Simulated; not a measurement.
The system is Ti3Al.

```
CELL_PARAMETERS angstrom
0.00000 3.23178 3.23178
3.23178 0.00000 3.23178
3.23178 3.23178 0.00000
ATOMIC_POSITIONS crystal
Ti 0.00000 0.00000 0.00000
Ti 0.25000 0.25000 0.25000
Ti 0.75000 0.75000 0.75000
Al 0.50000 0.50000 0.50000
```

The cell comes from a database or a generator and needn't be the stable form of this composition.

Program: an electronic-structure code. Alike in all runs: potentials or basis all-electron LAPW, scalar-relativistic; no spin polarisation; cell as given; k mesh 7 × 7 × 7; smearing fermi-dirac 0.05 eV.

Task: Order these runs on this cell by their pressure, lowest first.
A. level PBEsol; cutoff (eV) 235; basis error allowed 0.001 eV/atom
B. level r2SCAN; cutoff (eV) 217; basis error allowed 0.002 eV/atom
C. level LDA; cutoff (eV) 217; basis error allowed 0.002 eV/atom

Result: C (-8.6 GPa), A (-4.8 GPa), B (-2.0 GPa).

Not every run made on this cell is shown here.

Run times: 3 timed runs behind this (inputs of 4 atoms) needed 3.5 to 6.9 s of wall time each, on 2 threads of AMD EPYC 9R45 (Zen 5) or Intel Xeon Platinum 8259CL (Skylake/Cascade Lake). The hosts were shared with other jobs. The program was a development build.
